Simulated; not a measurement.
SrAs2Ru2:

```xyz
5
Lattice="-2.0874 2.0874 5.7005 2.0874 -2.0874 5.7005 2.0874 2.0874 -5.7005" Properties=species:S:1:pos:R:3 pbc="T T T"
Ru    0.0000    2.0874    2.8502
Ru    2.0874    0.0000    2.8502
Sr    0.0000    0.0000    0.0000
As    0.0000    0.0000    4.0676
As    0.0000    0.0000    7.3334
```

The cell is a database's computed one.

```yaml
Program: an electronic-structure code
Task: relaxation of cell and atoms
Functional: PBEsol
Potentials_or_basis: built-in PAW
Cutoff: "420 eV (not typed: the program's choice for these potentials)"
k_mesh: 9 × 9 × 9
Occupations: fermi-dirac, width 0.05 eV
Spin: no spin polarisation
```

At the start: volume 19.87 Å³/atom.

**Question.** Where does the relaxation end?

**Answer.** It ends after 6 steps and the volume is 19.05 Å³/atom (-4.2 %); space group I4/mmm (No. 139, to 0.05 Å).

Step by step:
```
step  energy change (eV)  largest force (eV/Å)  volume (Å³)
   1              0.0000                0.0447        99.35
   2             -0.0233                0.1640        94.29
   3             -0.0352                0.0408        95.69
   4             -0.0368                0.0012        95.51
   5             -0.0372                0.0051        95.23
   6             -0.0366                0.0052        95.23
```

Final structure:
```cif
data_structure
_symmetry_space_group_name_H-M 'P 1'
_symmetry_Int_Tables_number 1
_cell_length_a 6.2301
_cell_length_b 6.2301
_cell_length_c 6.2301
_cell_angle_alpha 140.946
_cell_angle_beta 140.946
_cell_angle_gamma 56.420
_cell_volume 95.23
loop_
_atom_site_label
_atom_site_type_symbol
_atom_site_fract_x
_atom_site_fract_y
_atom_site_fract_z
_atom_site_occupancy
Ru1 Ru 0.75000 0.25000 0.50000 1
Ru2 Ru 0.25000 0.75000 0.50000 1
Sr1 Sr 0.00000 0.00000 0.00000 1
As1 As 0.36048 0.36048 0.00000 1
As2 As 0.63952 0.63952 0.00000 1
```

Caveat: the plane-wave basis is chosen anew once the cell has moved, so the energies of steps on either side of that aren't comparable; the PAW data sets come from PBE, with cores solved anew for the run's functional, which leaves a small shift of forces and pressure.

Timing: the PBEsol cell relaxation behind this (5 atoms in its input) needed 56 s (wall time) on 2 threads of Arm Neoverse V2, with a peak memory of 0.56 GiB. The command was `dft run input.yaml --threads 2 --pin off --max-ram 5632MiB --backend cpu --events-out ev --progress --plain --runs-dir out`. The host was shared with other jobs. The program was a development build.
